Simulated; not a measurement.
**IrO₂, one structure, two calculations**

Cell: an entry of the Crystallography Open Database (COD) whose atoms were relaxed with PBE, the cell held.

Space group P4_2/mnm (No. 136); a = 4.4990, c = 3.1460 Å.

| site | Wyckoff | site symmetry | x | y | z |
| --- | --- | --- | --- | --- | --- |
| Ir | 2a | m.mm | 0.0000 | 0.0000 | 0.0000 |
| O | 4f | m.2m | 0.3079 | 0.3079 | 0.0000 |

One atom of each set is listed.

First run. All values are calculated (DFT, PBE, plane waves and PAW, scalar-relativistic, collinear spin, 420 eV cutoff, Γ-centred 10×10×15 k-points, Fermi–Dirac smearing 0.05 eV), not measured. Start moments as typed (μB): 1 on each Ir, none on the rest.

```
site  V_zz (10²¹ V/m²)     η
  Ir            -12.90  0.54
   O             -9.68  0.20
```

Second run. The same atoms and settings, except that the functional is PBEsol.

(1) Given the first result, estimate the second.

Answers

(1) 

```csv
site,V_zz,η,change of V_zz
Ir,-12.65,0.54,+0.25
O,-9.62,0.19,+0.06
```

The largest change of V_zz is on Ir, from -12.90 to -12.65. In per cent, |V_zz| changes by -2 on Ir, -1 on O (all sites that start above 2).

The run finds no gap above 0.1 eV (a metal, or nearly one), so the gradients can move by 10 % or more with the k-mesh. Spin–orbit coupling is left out, which by the program's warning shifts gradients at and beside heavy atoms such as Ir by some per cent, and by up to a factor of two. Semilocal functionals can leave a metal where correlation in the d or f shell opens a gap in the real compound, and that would change the values at and beside Ir. The start moments die out, and the run ends without spin.
For the first run: At this cell the PBE pressure is 7 GPa, so with PBE the cell would grow if it were relaxed.

Run times: of two timed runs behind this (inputs of 6 atoms), the shorter took 27 s of wall time and the longer 55 s, on one thread of Intel Xeon 6975P-C (Granite Rapids). Launch command: `dft run input.yaml --threads 1 --pin off --max-ram 3072MiB --backend cpu --events-out ev --progress --plain --runs-dir out`. The hosts were shared, and the program was a development build.
